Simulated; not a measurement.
Strain response of LiIn

Method: DFT r2SCAN, scalar-relativistic, plane waves, PAW. Settings: 500 eV cutoff, 14×14×14 k-mesh, Gaussian smearing of 0.10 eV, no spin polarisation.

Reference structure (relaxed):

```
CELL_PARAMETERS angstrom
0.00000 3.41393 3.41393
3.41393 0.00000 3.41393
3.41393 3.41393 0.00000
ATOMIC_POSITIONS crystal
Li 0.00000 0.00000 0.00000
Li 0.25000 0.25000 0.25000
In 0.50000 0.50000 0.50000
In 0.75000 0.75000 0.75000
```

Deformation: uniaxial strain along a, with the lengths of b and c and the atoms relaxed and the angles held, all within the symmetry that the strain leaves. Energies are extrapolated to zero smearing.

```csv
strain (%),ΔE (meV/atom),a (Å),b (Å),c (Å)
-3.0,4.8,4.683,4.807,4.807
-2.0,1.9,4.731,4.814,4.814
-1.0,0.4,4.780,4.822,4.822
+0.0,0.0,4.828,4.828,4.828
+1.0,0.4,4.876,4.831,4.831
+2.0,1.4,4.925,4.834,4.834
+3.0,2.9,4.973,4.838,4.838
```

(1) Does one stiffness describe the whole range?

(2) How does the free axis b answer a small strain?

## Answers

(1) No: the innermost pair of points gives (1/V) d²E/dε² = 62 GPa and a cubic fit over all points 69 GPa, so terms beyond the third order count over this range. The innermost energies differ by about a meV/atom, within the error of mesh and smearing, so the first value is uncertain.

(2) Between the innermost points its strain is 0.09 times the applied one.

Cost: 7 runs of about 29 core-minutes in all, on Intel Xeon 6975P-C (Granite Rapids) (shared hosts).